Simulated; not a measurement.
Crystal: LaNiC2.

```
CELL_PARAMETERS angstrom
3.99680 0.00000 0.00000
0.00000 2.26940 3.05973
0.00000 -2.26940 3.05973
ATOMIC_POSITIONS crystal
La 0.00000 0.00054 0.00054
Ni 0.50000 0.61158 0.61158
C 0.50000 0.15180 0.45108
C 0.50000 0.45108 0.15180
```

The cell is a database's computed one.

Program: an electronic-structure code. Alike in all runs: task band structure; potentials or basis all-electron LAPW, scalar-relativistic; spin collinear, ferromagnetic start; cell as given; k mesh 7 × 7 × 7; smearing fermi-dirac 0.05 eV; basis error allowed 0.002 eV/atom.

Q: Order these runs on this cell by their pressure, lowest first.
A. level PBEsol; cutoff (eV) 525
B. level r2SCAN; cutoff (eV) 524
C. level LDA; cutoff (eV) 529

A: C (-7.5 GPa), A (-3.7 GPa), B (0.2 GPa).

Not every run made on this cell is shown here.

Wall times with 4 atoms in the input: LDA band structure, 5.5 min; PBEsol band structure, 6.5 min; r2SCAN band structure, 7 min. They ran on 4 threads of AMD EPYC (Zen 3). This isn't a like-for-like benchmark. The hosts were shared, and the program was a development build.
